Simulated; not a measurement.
## VAgO3, one structure, two calculations

Cell: a computed structure from the Materials Project (it need not be an observed phase).

```cif
data_VAgO3
_symmetry_space_group_name_H-M 'C2/c'
_symmetry_Int_Tables_number 15
_cell_length_a 10.5175
_cell_length_b 9.8942
_cell_length_c 5.4718
_cell_angle_alpha 90.000
_cell_angle_beta 102.334
_cell_angle_gamma 90.000
loop_
_atom_site_label
_atom_site_type_symbol
_atom_site_symmetry_multiplicity
_atom_site_Wyckoff_symbol
_atom_site_fract_x
_atom_site_fract_y
_atom_site_fract_z
V V 8 f 0.8060 0.9148 0.7167
Ag5 Ag 4 e 0.5000 0.7324 0.7500
Ag6 Ag 4 e 0.5000 0.9118 0.2500
O9 O 8 f 0.6301 0.2719 0.6505
O10 O 8 f 0.1416 0.0536 0.5711
O13 O 8 f 0.6428 0.9091 0.6569
```

One atom of each set is listed; the run and its k-mesh use a cell of 20 atoms with edges of 7.22, 7.22, 5.47 Å.

First run. Method: Kohn–Sham DFT, PBE, plane waves and PAW, scalar-relativistic, 420 eV cutoff, Γ-centred 3×3×4 k-points, Fermi–Dirac smearing 0.02 eV.

| site | V_zz (10²¹ V/m²) | η |
| --- | --- | --- |
| V | -4.19 | 0.43 |
| Ag5 | -3.04 | 0.17 |
| Ag6 | 2.37 | 0.40 |
| O9 | -4.45 | 0.23 |
| O10 | -3.56 | 0.45 |
| O13 | -3.10 | 0.13 |

Second run. The same atoms and settings, except that the functional is r2SCAN and the cutoff is 500 eV.

(1) Given the first result, estimate the second.

## Answers

(1) 

```
site   V_zz     η  change of V_zz
   V  -3.97  0.41           +0.22
 Ag5  -3.97  0.23           -0.93
 Ag6   2.93  0.42           +0.56
  O9  -4.42  0.20           +0.03
 O10  -3.67  0.51           -0.11
 O13  -3.23  0.21           -0.13
```

The largest change of V_zz is on Ag5, from -3.04 to -3.97. In per cent, |V_zz| changes by -5 on V, +23 to +30 on Ag, -1 to +4 on O (all sites that start above 0.5).

Without spin–orbit coupling (the program notes it for Ag) the gradients can shift by some per cent, and by up to a factor of two, as the program warns.
For the second run: The largest force is 0.6 eV/Å, so the atoms aren't at the calculated equilibrium and relaxing them would move these values.

Timing: of two timed runs behind this (inputs of 20 atoms), the shorter took 30 s of wall time and the longer 48 s, on one thread of Intel Xeon 6975P-C (Granite Rapids). Launch command: `dft run input.yaml --threads 1 --pin off --max-ram 2560MiB --backend cpu --events-out ev --progress --plain --runs-dir out`. The hosts were shared, and the program was a development build.
